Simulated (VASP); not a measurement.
TaF3:

```xyz
4
Lattice="3.9012 0.0000 0.0000 0.0000 3.9012 0.0000 0.0000 0.0000 3.9012" Properties=species:S:1:pos:R:3 pbc="T T T"
Ta    0.0000    0.0000    0.0000
F     0.0000    0.0000    1.9506
F     0.0000    1.9506    0.0000
F     1.9506    0.0000    0.0000
```

```yaml
Program: VASP 6.6.1
Task: relaxation of cell and atoms
Functional: rev-vdW-DF2
Potentials_or_basis: VASP PAW PBE potentials, release 64 (Ta_pv, F)
Cutoff: 600 eV
k_mesh: 7 × 7 × 7
Occupations: fermi-dirac, width 0.05 eV
Spin: no spin polarisation
```

At the start: pressure 23.8 GPa; volume 14.84 Å³/atom.

Where does the relaxation end?

Over 4 steps the energy falls by 160.5 meV/atom and the volume is 17.32 Å³/atom (+16.7 %); space group Pm-3m (No. 221, to 0.05 Å).

The path:
| step | energy change (eV) | largest force (eV/Å) | pressure (GPa) | volume (Å³) |
| --- | --- | --- | --- | --- |
| 1 | 0.0000 | 0.0000 | 23.85 | 59.37 |
| 2 | -0.1686 | 0.0000 | -11.95 | 80.45 |
| 3 | -0.6416 | 0.0000 | -0.41 | 69.50 |
| 4 | -0.6418 | 0.0000 | -0.02 | 69.28 |

Final structure:
```
CELL_PARAMETERS angstrom
4.10719 0.00000 0.00000
0.00000 4.10719 0.00000
0.00000 0.00000 4.10719
ATOMIC_POSITIONS crystal
Ta 0.00000 0.00000 0.00000
F 0.00000 0.00000 0.50000
F 0.00000 0.50000 0.00000
F 0.50000 0.00000 0.00000
```

Caveat: the volume moved by over 15 % at a fixed basis, so the end points are rough; the PAW data sets were made with another functional, which shifts forces and pressure a little; the volume moved by +17 % from the deposited cell, more than functionals usually miss.

The rev-vdW-DF2 cell relaxation behind this (4 atoms in its input) took 4 min on one MPI rank of Intel Xeon Platinum 8488C (Sapphire Rapids). Command: `mpirun -np 1 vasp_std > vasp.out`. The host was shared with other jobs, which can slow a run.
